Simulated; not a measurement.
Ga: pressure and energy less free atoms against volume scale

Results calculated with an electronic-structure code, not measured. Periodic Kohn-Sham DFT of a crystal at fixed atoms, scaled to volume_scale times the given cell; pressure positive in compression, energy less spherical unpolarised free atoms, largest_vzz the field gradient of largest size among the nuclei.

The cell before it is scaled or strained (space group Cmcm, No. 63):
```
CELL_PARAMETERS angstrom
1.45000 -4.06500 0.00000
1.45000 4.06500 0.00000
0.00000 0.00000 3.17000
ATOMIC_POSITIONS crystal
Ga 0.86700 0.13300 0.25000
Ga 0.13300 0.86700 0.75000
```

Settings of every row: method all-electron LAPW; functional PBE; relativity scalar; k mesh 12x12x10; filling fermi-dirac; smearing width 0.08 eV; basis error target 1 meV/atom; nucleus gaussian.

Atom start moment: 0 on all atoms.

| row | volume scale | V (Å³/atom) | pressure (GPa) | energy less free atoms (eV/atom) |
| --- | --- | --- | --- | --- |
| 1 | 0.94 | 17.564 | 5.597 | -2.8493 |
| 2 | 0.95 | 17.751 | 4.838 | -2.8554 |
| 3 | 0.96 | 17.937 | 4.123 | -2.8606 |
| 4 | 0.98 | 18.311 | 2.815 | -2.8686 |
| 5 | 0.99 | 18.498 | 2.217 | -2.8716 |
| 6 | 1 | 18.685 | 1.653 | -2.8738 |
| 7 | 1.01 | 18.872 | 1.121 | -2.8754 |
| 8 | 1.02 | 19.058 | 0.619 | -2.8764 |
| 9 | 1.04 | 19.432 | -0.299 | -2.8768 |
| 10 | 1.05 | 19.619 | -0.72 | -2.8762 |
| 11 | 1.06 | 19.806 | ? | ? |

Question: what pressure and energy less free atoms should row 11 give?

Worked fit of pressure. Take u = (V_r/V)^(2/3) − 1 with V_r = 18.591 Å³ an atom, which is twice the finite (Eulerian) strain; such expansions in the strain, on which the Birch-Murnaghan equation of state is built, carry the rest volume and the bulk modulus. The shown rows have u = 0.03861, 0.0313, 0.02416, 0.01017, 0.00335, -0.00336, -0.00995, -0.0164, -0.02906, -0.03524. Least squares give pressure = 1.9316 + 84.162 × u + 265.33 × u² + 356 × u³ GPa; a parabola predicts inner rows, each left out in turn, worse (root mean square 0.004 against 0.0018 GPa). The rows lie off it by 0.000, 0.001, -0.002, 0.000, 0.000, 0.001, 0.001, -0.002, 0.000, 0.000. The pressure vanishes at u = -0.0248, or V = 19.31 Å³ an atom, and there the bulk modulus at fixed shape and fractions is B = −V dP/dV = (2/3)(1 + u) dP/du = 46.6 GPa. Letting shape and atoms relax would as a rule lower it, by much in layered, chain or molecular crystals. The withheld row has u = -0.04133, so the fit gives 1.9316 + 84.162 × (-0.04133) + 265.33 × (-0.04133)² + 356 × (-0.04133)³ = -1.119 GPa.

The calculation gave -1.116 GPa. The fit lies 0.003 GPa (0.045 % of the column's range) below it; its largest miss of a shown row is 0.002 GPa. This row lies beyond the range of the fit.

Worked fit of energy less free atoms. Take u = (V_r/V)^(2/3) − 1 with V_r = 18.591 Å³ an atom, which is twice the finite (Eulerian) strain; such expansions in the strain, on which the Birch-Murnaghan equation of state is built, carry the rest volume and the bulk modulus. The shown rows have u = 0.03861, 0.0313, 0.02416, 0.01017, 0.00335, -0.00336, -0.00995, -0.0164, -0.02906, -0.03524. Least squares give energy less free atoms = −2.87276 + 0.3344 × u + 6.882 × u² + 4.9 × u³ eV/atom; a parabola predicts inner rows, each left out in turn, worse (root mean square 5.7e-05 against 3e-05 eV/atom). All shown rows lie on it to the printed digit. Its lowest point lies at u = -0.0250, or V = 19.31 Å³ an atom, and the curvature there gives the bulk modulus at fixed shape and fractions, B = (4/9)(1 + u)² E″(u)/V = 45.7 GPa. Letting shape and atoms relax would as a rule lower it, by much in layered, chain or molecular crystals. The withheld row has u = -0.04133, so the fit gives −2.87276 + 0.3344 × (-0.04133) + 6.882 × (-0.04133)² + 4.9 × (-0.04133)³ = -2.8752 eV/atom.

The calculation gave -2.8751 eV/atom. The fit lies 0.0001 eV/atom (0.36 % of the column's range) below it, one unit of the last digit. This row lies beyond the range of the fit.

Run times: 11 timed runs behind this (inputs of 2 atoms) took 34 to 43 s of wall time each (median 37 s), on one thread of Intel Xeon Platinum 8488C (Sapphire Rapids), where recorded. Some hosts were shared, so the times are rough. The program was a development build.
